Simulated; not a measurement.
Formation energy of Be2B

Method: PBEsol, scalar-relativistic; no spin polarisation; PAW, 420 eV, Γ-centred 12×12×12 mesh, 0.05 eV Gaussian smearing; PAW files: the program's generated set soft_2.

The chain of runs began from a cell as deposited in COD, expanded in volume.

Symmetry: Fm-3m, No. 225, cubic system. Conventional cell: a = 4.554 Å, b = 4.554 Å, c = 4.554 Å, α = 90.00°, β = 90.00°, γ = 90.00°. Around Be (site symmetry -43m) lie 4 B at 1.97 Å. B (site symmetry m-3m) is surrounded by 8 Be at 1.97 Å. (Shells end 15 % past the nearest neighbour.)

The elements were computed in their standard states with the same datasets, cutoff and functional. Total energies depend on the potentials used, so only differences within one code and one set of settings carry meaning.

Energy of the relaxed cell (3 atoms, smearing extrapolated to zero): -333.215 eV. Elements, in eV/atom: Be -90.350, B -152.668.

Task: What is the formation energy?

Result: [-333.215 − (2 × -90.350 + 1 × -152.668)] / 3 = 0.05 eV/atom, or 5 kJ per mole of atoms.

The value is for 0 K, without zero-point energy. A positive value means that this structure is unstable even against the elements at this level.

The calculation's cell holds 7 valence electrons, an odd number. Without magnetic order each band takes two, so one stays part-filled and the crystal must be a metal.

Spin polarisation wasn't tried. The relaxed cell is 7 % smaller in volume than the cell of this structure in the Crystallography Open Database (8.49 Å³/atom, 1963).

Time and hardware: the PBEsol single point behind this (3 atoms in its input) took 2.7 s of wall time on 4 threads of Arm Neoverse N1. The command was `dft run input.yaml --threads 4 --pin off --max-ram 4096MiB --backend cpu --events-out ev --progress --plain --runs-dir out`. The host was shared, so the time is rough. The program was a development build.
